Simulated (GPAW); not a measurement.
**Pb in GPAW: the effect of target pressure**

The system is Pb.

```xyz
1
Lattice="0.0193 2.4629 2.4528 2.5029 -0.0067 2.4789 2.4813 2.4674 0.0148" Properties=species:S:1:pos:R:3 pbc="T T T"
Pb    0.0000    0.0000    0.0000
```

The cell isn't the ideal one: cell sheared at random, sigma 0.01, atoms nudged by 0.01 Å.

Alike in all runs:

| Quantity | Value |
| --- | --- |
| Program | GPAW 26.7.0 |
| Task | relaxation of cell and atoms |
| Functional | PBE |
| Potentials or basis | GPAW PAW data sets (gpaw-data 1.2.1) |
| Cutoff | 600 eV |
| Basis | pw |
| k mesh | 5 × 5 × 5 |
| Occupations | fermi-dirac, width 0.05 eV |
| Spin | no spin polarisation |

Each run relaxes the cell or the atoms first.

| target pressure | target pressure | relaxed volume (Å³/atom) |
| --- | --- | --- |
| 0 GPa | - | 32.03 |
| 2 GPa | 2 GPa | ? |
| 5 GPa | 5 GPa | 29.07 |
| 10 GPa | 10 GPa | 26.80 |
| 20 GPa | 20 GPa | 24.39 |
| 30 GPa | 30 GPa | 22.78 |

**Question.** What does the run with target pressure 2 GPa give?

**Answer.** Relaxed volume 30.68 Å³/atom.

Worked out: A parabola through the other rows of the relaxed volume, of slope -0.536 Å³/atom per GPa there, gives 30.75 Å³/atom, against the run's 30.68.

Caveats: all runs use coarse meshes; the real-space grid changes only in steps as the cell moves; the volume moved by over 15 % at a fixed basis, so the end points are rough (some runs).

Time and hardware: 6 timed runs behind this (PBE cell relaxation) took 1.8 to 3.9 min of wall time each (median 2.3 min), on one thread of Arm Neoverse V2. The hosts were shared with other jobs.
